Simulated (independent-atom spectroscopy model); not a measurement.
## Electron backscattering and penetration of KAuS

Material: KAuS, density 5.525 g/cm³ (from a cell in the Crystallography Open Database). Monte Carlo simulation with 6000 electron tracks, free-atom Dirac elastic cross sections and the Joy-Luo stopping power; no straggling, secondaries or channelling.

Beam tilt 60° from the normal.

| beam (keV) | backscatter coefficient | mean exit energy / beam energy | depth holding 99 % of tracks (nm) | median deposition depth (nm) | radius holding 90 % of exits (nm) |
| --- | --- | --- | --- | --- | --- |
| 7 | 0.56 | 0.79 | 310 | 77 | 180 |
| 25 | 0.60 | 0.82 | 2300 | 600 | 1200 |
| 30 | 0.60 | 0.82 | 3000 | 800 | 1700 |

Run: 1.1 s of CPU time on 1 thread of Intel(R) Xeon(R) Processor @ 2.60GHz (shared host), peak memory 0.87 GiB.
